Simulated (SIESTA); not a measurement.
# HgS under changes of volume

One of the cells (24.020 Å³/atom); the others are scaled copies at fixed shape and fractional positions:

```
Hg S
1.0
     4.17245    0.00000    0.00000
    -2.08623    3.61345    0.00000
     0.00000    0.00000    9.55889
Hg S
3 3
Cartesian
  0.5846 1.0125 0.0000
  -1.5017 2.6010 3.1863
  3.0033 0.0000 6.3726
  1.0663 1.8468 4.7794
  -1.0200 1.7666 7.9657
  2.0399 0.0000 1.5931
```

Measurements of this composition are mostly on another form, of space group No. 152.

| Quantity | Value |
| --- | --- |
| Program | SIESTA 5.4.2 |
| Functional | PBEsol |
| Potentials or basis | PseudoDojo 0.4 standard (PBEsol files) |
| Basis | DZP (energy shift 0.003 Ry; two zetas on semicore shells) |
| Grid cutoff | 800 Ry |
| Energy shift | 0.003 Ry |
| k mesh | 8 × 8 × 3 |
| Occupations | fermi-dirac, width 0.05 eV |
| Spin | no spin polarisation |

```csv
volume (Å³/atom),energy over the lowest point (meV/atom),pressure (GPa),gap on the mesh (eV),largest force (eV/Å)
22.136,?,?,?,?
22.607,10.60,3.7,1.50,1.194
23.078,2.37,1.9,1.44,0.980
24.020,0.00,-1.0,1.33,0.599
24.491,4.79,-2.2,1.27,0.429
24.962,13.04,-3.3,1.23,0.269
```

Task: What does the run at 22.136 Å³/atom give?

Result: Energy over the lowest point 24.27 meV/atom; pressure 5.7 GPa; gap on the mesh 1.57 eV; largest force 1.425 eV/Å.

Worked out: A Birch-Murnaghan fit of order 3 (a polynomial in V^(-2/3)) to the other rows has its minimum at 23.67 Å³/atom with B0 = V·E''(V) = 72 GPa and B' = 4.9 at fixed shape and positions, which overstates the stiffness. It gives 24.30 meV/atom at 22.136 Å³/atom, against the run's 24.27, and -dE/dV = 5.7 GPa, against 5.7. A straight line through the other rows of the gap, of slope -2.76 eV per unit of ln V, extrapolates to 1.56 eV, against the run's 1.57.

Energies are extrapolated to zero smearing.

Caveats: short orbitals over semicore shells can move pressures by several GPa; the valence orbitals were made in a potential fitted to the semicore shell under them, which widens gaps by tenths of an eV or more; spin-orbit coupling is left out, which moves the levels of the heavy elements; an odd mesh through Γ misses points on the zone boundary, where band edges often lie; the basis of atomic orbitals isn't converged, which shifts pressures, moduli and gaps; forces of over 1 eV/Å show positions far from the minimum, so gaps and moduli don't describe the material at rest (some runs).

Cost: 6 timed runs behind this (PBEsol single point; inputs of 6 atoms) took 30 to 36 s of wall time each (median 32 s), on one thread of AMD EPYC 9R45 (Zen 5). Launch command of the longest: `siesta HgS.fdf > HgS.out 2>&1`. The hosts were shared with other jobs, which can slow a run.
